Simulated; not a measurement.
# WO₃: Sb on a W site

Computed with DFT PBE+U, scalar-relativistic, plane waves, PAW. Run with 420 eV cutoff, 2×2×2 k-mesh, shifted by half a step, Gaussian smearing of 0.01 eV, collinear spin, U_eff W 6.2 eV on d shells.

Host crystal, relaxed:

```
CELL_PARAMETERS angstrom
3.82720 0.00000 0.00000
0.00000 3.82720 0.00000
0.00000 0.00000 3.82720
ATOMIC_POSITIONS crystal
W 0.00000 0.00000 0.00000
O 0.00000 0.00000 0.50000
O 0.00000 0.50000 0.00000
O 0.50000 0.00000 0.00000
```

Supercell of 32 atoms, rows in host cell vectors: 0 -2 0; 2 0 0; 0 0 2. Atoms relax at the host's cell from a start displaced at random by 0.05 Å near the defect, so other minima may exist. The cell is small, so energies carry finite-size errors of tenths of an eV. The host's Kohn–Sham gap is 1.06 eV.

With moments and this functional the run may sit in a state above the lowest one. Spin-orbit coupling is left out, which matters for the bands and energies of heavy elements.

Defect: Sb on a W site, charge 0.

Command:

```bash
dft run input.yaml --threads 4 --pin off --max-ram 10240MiB --backend cpu --events-out ev --progress --plain --runs-dir out
```

The input:

```yaml
crystal:
  lattice:
    - [0.0, -7.6543932698, 0.0]
    - [7.6543932698, 0.0, 0.0]
    - [0.0, 0.0, 7.6543932698]
  atoms:
    - { symbol: Sb, position: [0.0127030695, -0.0176342018, 0.4927561496], spin: 0.143 }
    - { symbol: W, position: [0.0, 0.0, 0.0] }
    - { symbol: W, position: [0.5, 0.0, 0.5] }
    - { symbol: W, position: [0.5, 0.0, 0.0] }
    - { symbol: W, position: [0.0, 0.5, 0.5] }
    - { symbol: W, position: [0.0, 0.5, 0.0] }
    - { symbol: W, position: [0.5, 0.5, 0.5] }
    - { symbol: W, position: [0.5, 0.5, 0.0] }
    - { symbol: O, position: [0.0141934974, 0.0055976213, 0.2620312875], spin: 0.143 }
    - { symbol: O, position: [-0.0031705433, -0.0059396083, 0.7580635829], spin: 0.143 }
    - { symbol: O, position: [0.5, 0.0, 0.25] }
    - { symbol: O, position: [0.5, 0.0, 0.75] }
    - { symbol: O, position: [0.0, 0.5, 0.25] }
    - { symbol: O, position: [0.0, 0.5, 0.75] }
    - { symbol: O, position: [0.5, 0.5, 0.25] }
    - { symbol: O, position: [0.5, 0.5, 0.75] }
    - { symbol: O, position: [0.25, 0.5, 0.5] }
    - { symbol: O, position: [0.25, 0.5, 0.0] }
    - { symbol: O, position: [0.75, 0.5, 0.5] }
    - { symbol: O, position: [0.75, 0.5, 0.0] }
    - { symbol: O, position: [0.2575006576, 0.0011464119, 0.4963985398], spin: 0.143 }
    - { symbol: O, position: [0.25, 0.0, 0.0] }
    - { symbol: O, position: [0.7585974326, -0.0108633573, 0.4911222992], spin: 0.143 }
    - { symbol: O, position: [0.75, 0.0, 0.0] }
    - { symbol: O, position: [0.5, 0.25, 0.0] }
    - { symbol: O, position: [0.5, 0.25, 0.5] }
    - { symbol: O, position: [1.0, 0.25, 0.0] }
    - { symbol: O, position: [1.0079668289, 0.2457264822, 0.5003826959], spin: 0.143 }
    - { symbol: O, position: [0.5, 0.75, 0.0] }
    - { symbol: O, position: [0.5, 0.75, 0.5] }
    - { symbol: O, position: [1.0, 0.75, 0.0] }
    - { symbol: O, position: [0.9997378827, 0.7510538922, 0.4982441645], spin: 0.143 }
  host:
    lattice:
      - [3.8271966349, 0.0, 0.0]
      - [0.0, 3.8271966349, 0.0]
      - [0.0, 0.0, 3.8271966349]
    atoms:
      - { symbol: W, position: [0.0, 0.0, 0.0] }
      - { symbol: O, position: [0.0, 0.0, 0.5] }
      - { symbol: O, position: [0.0, 0.5, 0.0] }
      - { symbol: O, position: [0.5, 0.0, 0.0] }
basis:
  ecutwfc: 420
  xc_grid: 2
kpoints:
  mp_grid: { grid: [2, 2, 2], shift: [0.5, 0.5, 0.5] }
hamiltonian:
  xc: pbe
  hubbard: { sites: [{ species: W, l: d, u_eff: 6.2 }] }
scf:
  occupations: { method: gaussian, width: 0.01 }
output:
  forces: true
  stress: false
  eigenvalues: true
  populations: true
  charged_corrections: { defect_position: [0.0, 0.0, 0.5] }
  write_density: true
  write_potential: true
  elf: true
  volumetric_format: npy
magnetization:
  spin_polarized: true
relax:
  adjacent_minimum: "off"
  f_tol: 0.025
  max_steps: 45
```

From the output:

```
Warning: RAYON_NUM_THREADS=4 ignored (pool sized by the plan → 4); use --threads N
Crystal: 32 atoms, lattice volume = 448.469 Å³
Basis set: ecut = 420 eV, 8733 PW (Γ), exchange–correlation on 108×108×108 points (8 copies of the dense FFT grid, shifted against one another)
Bands: 162, of which v1, the nominal top of the filled ones, is band 129 counted from 1 (128 counted from 0)
Symmetry: 1 space group operations
Space group: P1 (ITA 1), of the structure as read, at distance tolerance 7.7e-5 Å
k-points: 4 of 8 (time reversal used)
relax step   1: F+E_penalty+E_count = -92749.56763493 eV  Δ(F+E_penalty+E_count) = +0.000e0 eV  max|allowed force component| = 6.986e0 eV/Å  Δτ_max = 0.0000 Å
relax step   2: F+E_penalty+E_count = -92750.77018263 eV  Δ(F+E_penalty+E_count) = -1.203e0 eV  max|allowed force component| = 1.764e0 eV/Å  Δτ_max = 0.1600 Å
relax step   3: F+E_penalty+E_count = -92750.93136556 eV  Δ(F+E_penalty+E_count) = -1.612e-1 eV  max|allowed force component| = 1.030e-1 eV/Å  Δτ_max = 0.1242 Å
relax step   4: F+E_penalty+E_count = -92750.93769499 eV  Δ(F+E_penalty+E_count) = -6.329e-3 eV  max|allowed force component| = 1.964e-1 eV/Å  Δτ_max = 0.0523 Å
relax step   5: F+E_penalty+E_count = -92750.97962260 eV  Δ(F+E_penalty+E_count) = -4.193e-2 eV  max|allowed force component| = 5.682e-1 eV/Å  Δτ_max = 0.0806 Å
relax step   6: F+E_penalty+E_count = -92751.19073164 eV  Δ(F+E_penalty+E_count) = -2.111e-1 eV  max|allowed force component| = 7.015e-1 eV/Å  Δτ_max = 0.2000 Å
relax step   7: F+E_penalty+E_count = -92751.20871195 eV  Δ(F+E_penalty+E_count) = -1.798e-2 eV  max|allowed force component| = 8.154e-1 eV/Å  Δτ_max = 0.0528 Å
relax step   8: F+E_penalty+E_count = -92751.33004198 eV  Δ(F+E_penalty+E_count) = -1.213e-1 eV  max|allowed force component| = 9.450e-2 eV/Å  Δτ_max = 0.1365 Å
relax step   9: F+E_penalty+E_count = -92751.33714171 eV  Δ(F+E_penalty+E_count) = -7.100e-3 eV  max|allowed force component| = 5.656e-2 eV/Å  Δτ_max = 0.0480 Å
relax step  10: F+E_penalty+E_count = -92751.24633231 eV  Δ(F+E_penalty+E_count) = +9.081e-2 eV  max|allowed force component| = 4.454e-1 eV/Å  Δτ_max = 0.1953 Å
relax step  11: F+E_penalty+E_count = -92751.34455215 eV  Δ(F+E_penalty+E_count) = -7.410e-3 eV  max|allowed force component| = 6.154e-2 eV/Å  Δτ_max = 0.0803 Å
relax step  12: F+E_penalty+E_count = -92751.34622619 eV  Δ(F+E_penalty+E_count) = -1.674e-3 eV  max|allowed force component| = 3.090e-2 eV/Å  Δτ_max = 0.0249 Å
relax step  13: F+E_penalty+E_count = -92751.34570715 eV  Δ(F+E_penalty+E_count) = +5.190e-4 eV  max|allowed force component| = 7.427e-2 eV/Å  Δτ_max = 0.0172 Å
relax step  14: F+E_penalty+E_count = -92751.34652567 eV  Δ(F+E_penalty+E_count) = -2.995e-4 eV  max|allowed force component| = 2.104e-2 eV/Å  Δτ_max = 0.0083 Å
SCF converged after 16 iterations
Free energy (F): -92751.346526 eV
E sigma→0 (E₀):  -92751.345702 eV
Fermi energy:    5.747274 eV
```

The relaxation gained 1.78 eV in 14 steps. It took 9.9 min on 4 threads of Intel(R) Xeon(R) Platinum 8488C (Sapphire Rapids), on a shared host, peak memory 2 GiB.